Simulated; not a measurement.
# BeSe (F-43m): equation of state

Aim: energy against volume of BeSe in PBEsol, for its equilibrium volume and stiffness.

Everything below comes from runs of the program. Logs are shortened: lines on timing, memory, paths and dates and some standing lists are left out, and cuts for length are marked.

## 1. The crystal as given

The structure is cubic, space group F-43m (No. 216). Conventional cell: a = 5.070 Å, b = 5.070 Å, c = 5.070 Å, α = 90.00°, β = 90.00°, γ = 90.00°. Se (site symmetry -43m) is surrounded by 4 Be at 2.20 Å. Around Be (site symmetry -43m) lie 4 Se at 2.20 Å.

## 2. Single point, PBEsol, 15.31 Å³/atom (volume scaled by 0.94)

The input, input.yaml:

```yaml
crystal:
  lattice:
    - [0.0, 2.4832507856, 2.4832507856]
    - [2.4832507856, 0.0, 2.4832507856]
    - [2.4832507856, 2.4832507856, 0.0]
  atoms:
    - { symbol: Se, position: [0.75, 0.75, 0.75] }
    - { symbol: Be, position: [0.0, 0.0, 0.0] }
hamiltonian:
  xc: pbesol
  pseudopotentials: { kind: paw }
kpoints:
  mp_grid: { grid: [9, 9, 9] }
scf:
  occupations: { method: fermi_dirac, width: 0.05 }
output:
  forces: true
  stress: true
  eigenvalues: true
```

Potentials or basis: built-in PAW.

Command:

```console
dft run input.yaml --threads 2 --pin off --max-ram 5632MiB --backend cpu --events-out ev --progress --plain --runs-dir out
```

Output:

```text
Warning: RAYON_NUM_THREADS=2 ignored (pool sized by the plan → 2); use --threads N
Engine: dft, aarch64-unknown-linux-gnu
Pseudopotentials: kind: paw
Pseudopotential: Se, paw, valence charge 16, recommended cutoff 420 eV (normal), Se.paw
Pseudopotential: Be, paw, valence charge 2, recommended cutoff 420 eV (normal), Be.paw
Functional definition: PBEsol
  exchange = pbesol_x
  correlation = pbesol_c
Crystal: 2 atoms, lattice volume = 30.626 Å³
Basis set: ecut = 420 eV, 609 PW (Γ), exchange–correlation on 48×48×48 points (8 copies of the dense FFT grid, shifted against one another)
Bands: 13, of which v1, the nominal top of the filled ones, is band 9 counted from 1 (8 counted from 0)
Symmetry: 24 space group operations
Space group: F-43m (ITA 216), of the structure as read, at distance tolerance 3.1e-5 Å
k-points: 35 of 729 (time reversal used)
Non-local potential: Se, projectors of the file, l = 0: 2, l = 1: 2, l = 2: 3, l = 3: 1
Non-local potential: Be, projectors of the file, l = 0: 2, l = 1: 2, l = 2: 1
PAW form: soft (Blöchl's): semilocal exchange-correlation on the pseudo side does not see the compensation charge
PAW frozen core: Se, regenerated for the run's functional, and the local potential with it (the file was generated under x = pbe(κ = 0.804, μ = 0.2195149727645171), c = pbe(β = 0.06672455060314922))
PAW frozen core: Be, regenerated for the run's functional, and the local potential with it (the file was generated under x = pbe(κ = 0.804, μ = 0.2195149727645171), c = pbe(β = 0.06672455060314922))
PAW one-centre angular grid: Se, 590 points (default); XC on 64 Gauss nodes
PAW one-centre angular grid: Be, 110 points (default); XC on 64 Gauss nodes
Initial density: superposition of atomic densities (neutral atoms: chi_scale 0, normalization atom), corrected by the library's trained network
Initial wavefunctions: pseudopotential atomic-orbital guess
Functional: x = pbesol(κ = 0.804, μ = 0.12345679012345678), c = pbesol(β = 0.046)
SCF iter   1: F=—  HF=-5516.080365 eV  |F-HF|=—  |Δ(HF+E_count)|=         —  Δρ=2.54e-3  dr2=2.76e-3  ethr=1.77e-3  ⟨swp⟩=5.3  Hψ=2737  notcnv=0
preconditioner: auto → none  [insulator: Δε(μ)=2.316 eV  Ē_g=12.757 eV  σ=0.050 eV  W_gap=1.00  n_scr=8 (ndim 8)  ℏωp=19.0 eV  f_vac=0.006  D(μ)=0.00/eV (n_scr^D=0)  ε∞_Penn≈3.2]
SCF iter   2: F=—  HF=-5516.079354 eV  |F-HF|=—  |Δ(HF+E_count)|=   1.01e-3  Δρ=9.68e-4  dr2=3.48e-4  ethr=1.53e-5  ⟨swp⟩=2.0  Hψ=1048  notcnv=0
SCF iter   3: F=—  HF=-5516.079337 eV  |F-HF|=—  |Δ(HF+E_count)|=   1.69e-5  Δρ=3.16e-4  dr2=2.22e-5  ethr=1.93e-6  ⟨swp⟩=2.0  Hψ=595  notcnv=0
SCF iter   4: F=—  HF=-5516.079349 eV  |F-HF|=—  |Δ(HF+E_count)|=   1.15e-5  Δρ=1.01e-4  dr2=1.82e-6  ethr=1.23e-7  ⟨swp⟩=2.0  Hψ=768  notcnv=0
iter 5 did not close the SCF: its close was put off for the readings that it lacked (scf_convergence_deferred on its scf_iter line)
SCF iter   5: F=-5516.079350 eV  HF=-5516.079350 eV  |F-HF|=4.02e-8  |Δ(HF+E_count)|=   1.06e-6  Δρ=2.25e-5  dr2=9.36e-8  ethr=1.01e-8  ⟨swp⟩=2.7  Hψ=604  notcnv=0
SCF iter   6: F=-5516.079350 eV  HF=-5516.079350 eV  |F-HF|=3.18e-11  |Δ(HF+E_count)|=   5.66e-8  Δρ=1.53e-6  dr2=6.48e-10  ethr=5.20e-10  ⟨swp⟩=2.5  Hψ=1530  notcnv=0
SCF 1 converged in 6 iterations: F = -5516.079350 eV  dr2 = 6.48e-10
SCF converged after 6 iterations
Free energy (F): -5516.079350 eV
Harris-Foulkes:  -5516.079350 eV  (|F-HF|=3.18e-11)
Internal energy: -5516.079350 eV  (E = F + TS)
E sigma→0 (E₀):  -5516.079350 eV
Fermi energy:    9.495704 eV
--- Per-component energies (eV) ---
  E_band       = -364.472687
  E_kinetic    = 142.496674
  E_local      = -2423.590825  (includes V_loc(G=0)·N_el)
  E_nonlocal   = -588.932974
  E_hartree    = 1204.194586
  E_xc         = -124.456725
  E_vxc        = -120.916534  (∫ρ·V_xc dr)
  E_paw        = -1924.296519  (= ΣΔE_a)
  E_vpaw       = 218.081502  (= ΣTr[D̂ρ^β])
  E_aug_tail   = -0.000593  (compensation charges beyond the density's cutoff)
  E_ewald      = -1802.510956
  E_core_change = 1.017982  (= ΣΔE_core)
  E_smearing   = -0.000000  (= −TS)
  E_closure    = 0.000000  (closes the sum)
  Σ components = -5516.079350   (vs F -5516.079350, Δ=0.00e0)
--- Forces (eV/Å), atoms counted from 1 ---
  atom   1  Se     0.00000000     0.00000000    -0.00000000
  atom   2  Be    -0.00000000     0.00000000    -0.00000000
  max |Σ_I F_I| component: 3.67e-16 eV/Å
--- Stress (GPa, compression-positive) ---
        9.248646       0.000000      -0.000000
       -0.000000       9.248646       0.000000
       -0.000000       0.000000       9.248646
  P = ⅓ Tr σ = 9.2486 GPa (92.486 kbar)
--- Band table (eV; the first three rows and the last of 35) ---
  k-point 0: bands = ["-38.5724", "-38.5724", "-38.5724", "-38.5633", "-38.5633", "-6.2179", "8.3460", "8.3460", "8.3460", "13.3014", "13.3014", "13.3014", "13.3680"]
  k-point 1: bands = ["-38.5723", "-38.5722", "-38.5722", "-38.5633", "-38.5633", "-6.0757", "7.1280", "8.1407", "8.1407", "13.1615", "13.6310", "13.6310", "14.7575"]
  k-point 2: bands = ["-38.5720", "-38.5718", "-38.5718", "-38.5632", "-38.5632", "-5.6750", "5.0360", "7.7167", "7.7167", "13.0976", "14.2037", "14.2037", "16.8631"]
  k-point 34: bands = ["-38.5715", "-38.5709", "-38.5697", "-38.5636", "-38.5627", "-4.0238", "3.2965", "4.0064", "4.8264", "14.1538", "15.1017", "16.0347", "17.8401"]
```

Wall time 0.72 s (2 threads of Arm Neoverse V2, shared host); peak memory 0.28 GiB.

Results:

| Item | Value |
| --- | --- |
| Free energy | -5516.0794 eV |
| Pressure | 9.2 GPa |
| Band gap on the k mesh | 2.33 eV, indirect (least direct gap 4.96 eV) |

Caveat: odd divisions of the mesh miss points on the zone boundary, where band edges often lie, so the gap on the mesh can be too wide; the PAW data sets come from PBE, with cores solved anew for the run's functional, which leaves a small shift of forces and pressure.

## 3. Single point, PBEsol, 15.64 Å³/atom (volume scaled by 0.96)

input.yaml, as its differences from that of step 2:

```diff
@@ -2,5 +2,5 @@
   lattice:
-    - [0.0, 2.4832507856, 2.4832507856]
-    - [2.4832507856, 0.0, 2.4832507856]
-    - [2.4832507856, 2.4832507856, 0.0]
+    - [0.0, 2.5007390434, 2.5007390434]
+    - [2.5007390434, 0.0, 2.5007390434]
+    - [2.5007390434, 2.5007390434, 0.0]
   atoms:
@@ -19 +19,5 @@
   eigenvalues: true
+  write_density: true
+  write_potential: true
+  elf: true
+  volumetric_format: npy
```

Potentials or basis: built-in PAW.

Command:

```console
dft run input.yaml --threads 2 --pin off --max-ram 5632MiB --backend cpu --events-out ev --progress --plain --runs-dir out
```

Run time: 0.96 s. Hardware: 2 threads of Arm Neoverse V2, shared host; peak memory 0.29 GiB.

The run converged. Its results:

```yaml
Free_energy: -5516.1122 eV
Pressure: 6.9 GPa
Band_gap_on_the_k_mesh: 2.38 eV, indirect (least direct gap 4.86 eV)
```

Caveat: odd divisions of the mesh miss points on the zone boundary, where band edges often lie, so the gap on the mesh can be too wide; the PAW data sets come from PBE, with cores solved anew for the run's functional, which leaves a small shift of forces and pressure.

## 4. Single point, PBEsol, 15.96 Å³/atom (volume scaled by 0.98)

input.yaml, as its differences from that of step 3:

```diff
@@ -2,5 +2,5 @@
   lattice:
-    - [0.0, 2.5007390434, 2.5007390434]
-    - [2.5007390434, 0.0, 2.5007390434]
-    - [2.5007390434, 2.5007390434, 0.0]
+    - [0.0, 2.5179860645, 2.5179860645]
+    - [2.5179860645, 0.0, 2.5179860645]
+    - [2.5179860645, 2.5179860645, 0.0]
   atoms:
```

Command:

```console
dft run input.yaml --threads 2 --pin off --max-ram 5632MiB --backend cpu --events-out ev --progress --plain --runs-dir out
```

Run time: 0.98 s. Hardware: 2 threads of Arm Neoverse V2, shared host; peak memory 0.29 GiB.

It converged, with:

```yaml
Free_energy: -5516.1361 eV
Pressure: 4.8 GPa
Band_gap_on_the_k_mesh: 2.43 eV, indirect (least direct gap 4.70 eV)
```

Caveat: odd divisions of the mesh miss points on the zone boundary, where band edges often lie, so the gap on the mesh can be too wide; the PAW data sets come from PBE, with cores solved anew for the run's functional, which leaves a small shift of forces and pressure.

## 5. Single point, PBEsol, 16.29 Å³/atom

The input, input.yaml:

```yaml
crystal:
  lattice:
    - [0.0, 2.535, 2.535]
    - [2.535, 0.0, 2.535]
    - [2.535, 2.535, 0.0]
  atoms:
    - { symbol: Se, position: [0.75, 0.75, 0.75] }
    - { symbol: Be, position: [0.0, 0.0, 0.0] }
hamiltonian:
  xc: pbesol
  pseudopotentials: { kind: paw }
kpoints:
  mp_grid: { grid: [9, 9, 9] }
scf:
  occupations: { method: fermi_dirac, width: 0.05 }
output:
  forces: true
  stress: true
  eigenvalues: true
```

Command:

```console
dft run input.yaml --threads 2 --pin off --max-ram 5632MiB --backend cpu --events-out ev --progress --plain --runs-dir out
```

Wall time 0.76 s (2 threads of Arm Neoverse V2, shared host); peak memory 0.29 GiB.

The run converged. Its results:

```yaml
Free_energy: -5516.1519 eV
Pressure: 2.9 GPa
Band_gap_on_the_k_mesh: 2.47 eV, indirect (least direct gap 4.54 eV)
```

Caveat: odd divisions of the mesh miss points on the zone boundary, where band edges often lie, so the gap on the mesh can be too wide; the PAW data sets come from PBE, with cores solved anew for the run's functional, which leaves a small shift of forces and pressure.

## 6. Single point, PBEsol, 16.62 Å³/atom (volume scaled by 1.02)

input.yaml, as its differences from that of step 5:

```diff
@@ -2,5 +2,5 @@
   lattice:
-    - [0.0, 2.535, 2.535]
-    - [2.535, 0.0, 2.535]
-    - [2.535, 2.535, 0.0]
+    - [0.0, 2.5517885687, 2.5517885687]
+    - [2.5517885687, 0.0, 2.5517885687]
+    - [2.5517885687, 2.5517885687, 0.0]
   atoms:
```

Potentials or basis: built-in PAW.

Command:

```console
dft run input.yaml --threads 2 --pin off --max-ram 5632MiB --backend cpu --events-out ev --progress --plain --runs-dir out
```

Run time: 1.1 s. Hardware: 2 threads of Arm Neoverse V2, shared host; peak memory 0.29 GiB.

It converged, with:

| Quantity | Value |
| --- | --- |
| Free energy | -5516.1603 eV |
| Pressure | 1.2 GPa |
| Band gap on the k mesh | 2.52 eV, indirect (least direct gap 4.39 eV) |

Caveat: odd divisions of the mesh miss points on the zone boundary, where band edges often lie, so the gap on the mesh can be too wide; the PAW data sets come from PBE, with cores solved anew for the run's functional, which leaves a small shift of forces and pressure.

## 7. Single point, PBEsol, 16.94 Å³/atom (volume scaled by 1.04)

input.yaml, as its differences from that of step 6:

```diff
@@ -2,5 +2,5 @@
   lattice:
-    - [0.0, 2.5517885687, 2.5517885687]
-    - [2.5517885687, 0.0, 2.5517885687]
-    - [2.5517885687, 2.5517885687, 0.0]
+    - [0.0, 2.5683590887, 2.5683590887]
+    - [2.5683590887, 0.0, 2.5683590887]
+    - [2.5683590887, 2.5683590887, 0.0]
   atoms:
```

Command:

```console
dft run input.yaml --threads 2 --pin off --max-ram 5632MiB --backend cpu --events-out ev --progress --plain --runs-dir out
```

Run time: 1.5 s. Hardware: 2 threads of Arm Neoverse V2, shared host; peak memory 0.29 GiB.

It converged, with:

```yaml
Free_energy: -5516.1620 eV
Pressure: -0.4 GPa
Band_gap_on_the_k_mesh: 2.56 eV, indirect (least direct gap 4.25 eV)
```

Caveat: odd divisions of the mesh miss points on the zone boundary, where band edges often lie, so the gap on the mesh can be too wide; the PAW data sets come from PBE, with cores solved anew for the run's functional, which leaves a small shift of forces and pressure.

## 8. Single point, PBEsol, 17.27 Å³/atom (volume scaled by 1.06)

input.yaml, as its differences from that of step 7:

```diff
@@ -2,5 +2,5 @@
   lattice:
-    - [0.0, 2.5683590887, 2.5683590887]
-    - [2.5683590887, 0.0, 2.5683590887]
-    - [2.5683590887, 2.5683590887, 0.0]
+    - [0.0, 2.5847185048, 2.5847185048]
+    - [2.5847185048, 0.0, 2.5847185048]
+    - [2.5847185048, 2.5847185048, 0.0]
   atoms:
@@ -19 +19,5 @@
   eigenvalues: true
+  write_density: true
+  write_potential: true
+  elf: true
+  volumetric_format: npy
```

Command:

```console
dft run input.yaml --threads 2 --pin off --max-ram 5632MiB --backend cpu --events-out ev --progress --plain --runs-dir out
```

Wall time 1.1 s (2 threads of Arm Neoverse V2, shared host); peak memory 0.3 GiB.

It converged, with:

| Item | Value |
| --- | --- |
| Free energy | -5516.1575 eV |
| Pressure | -1.8 GPa |
| Band gap on the k mesh | 2.60 eV, indirect (least direct gap 4.11 eV) |

Caveat: odd divisions of the mesh miss points on the zone boundary, where band edges often lie, so the gap on the mesh can be too wide; the PAW data sets come from PBE, with cores solved anew for the run's functional, which leaves a small shift of forces and pressure.

## 9. Equation of state, PBEsol

Potentials or basis: built-in PAW.

This step only gathers the single runs of the series.

What came out:

| Property | Result |
| --- | --- |
| Equilibrium volume | 16.86 Å³/atom |
| Bulk modulus | 80 GPa |
| Pressure derivative of the bulk modulus | 3.9 |

Energy against volume, from the lowest point:
```tsv
volume (Å³/atom)	energy (meV/atom)
15.313	41.31
15.639	24.89
15.965	12.93
16.290	5.04
16.616	0.84
16.942	0.00
17.268	2.22
```
